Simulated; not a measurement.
## SiS2: ³³S NMR of the central transition

Cell: a Materials Project structure (computed, not necessarily an observed phase), taken as it stands.

Space group P2_1/c (No. 14); a = 6.4240, b = 7.9469, c = 5.8796 Å, β = 104.07°.

| site | Wyckoff | site symmetry | x | y | z |
| --- | --- | --- | --- | --- | --- |
| Si | 4e | 1 | 0.1166 | 0.3645 | 0.6126 |
| S5 | 4e | 1 | 0.2214 | 0.6032 | 0.5144 |
| S9 | 4e | 1 | 0.2423 | 0.1464 | 0.4842 |

One atom of each set is listed.

All values are calculated (DFT, PBE, plane waves and PAW (field gradients read without the response of the frozen cores, which leaves them typically 4 to 6 % off), scalar-relativistic, 420 eV cutoff, Γ-centred 5×4×5 k-points, Fermi–Dirac smearing 0.02 eV), not measured.

³³S has I = 3/2 and Q = -69.40 mb (Pyykkö 2018); at 18.8 T its Larmor frequency is ν₀ = 61.5 MHz. Only the quadrupole interaction is simulated: positions count from each site's isotropic chemical shift, and shift anisotropy, dipolar and J coupling are left out.

(1) Give C_Q, η, the quadrupolar product P_Q = |C_Q|(1 + η²/3)^½, the second-order isotropic shift and the breadth of the pattern (static powder) for each S site.

Results:

(1) 

```
site                      first shell  C_Q (MHz)     η  P_Q (MHz)  δ_QIS (ppm)  breadth (kHz)
  S5   2 Si at 2.13–2.14 Å, angle 81°       21.4  0.67       22.9        -3467           1554
  S9  2 Si at 2.13–2.14 Å, angle 108°       22.7  0.76       24.8        -4056           1845
```

δ_QIS = −(ν_Q²/30ν₀²)[I(I+1) − 3/4](1 + η²/3) × 10⁶ ppm with ν_Q = 3|C_Q|/[2I(2I−1)]; it falls as 1/B₀² in ppm, and the breadth as 1/B₀ in kHz.

At S5 V_zz stands upright on the plane of its two bonds (within 1°).

With ν_Q/ν₀ up to 0.18, terms beyond second order are no longer negligible.

The largest force is 0.3 eV/Å, so the atoms aren't at the calculated equilibrium and relaxing them would move these values.

Time and hardware: a run of the calculation behind this (12 atoms in its input) took 19 s (wall time) on one thread of Intel Xeon 6975P-C (Granite Rapids). Command: `dft run input.yaml --threads 1 --pin off --max-ram 2560MiB --backend cpu --events-out ev --progress --plain --runs-dir out`. The host was shared with other jobs. The program was a development build.
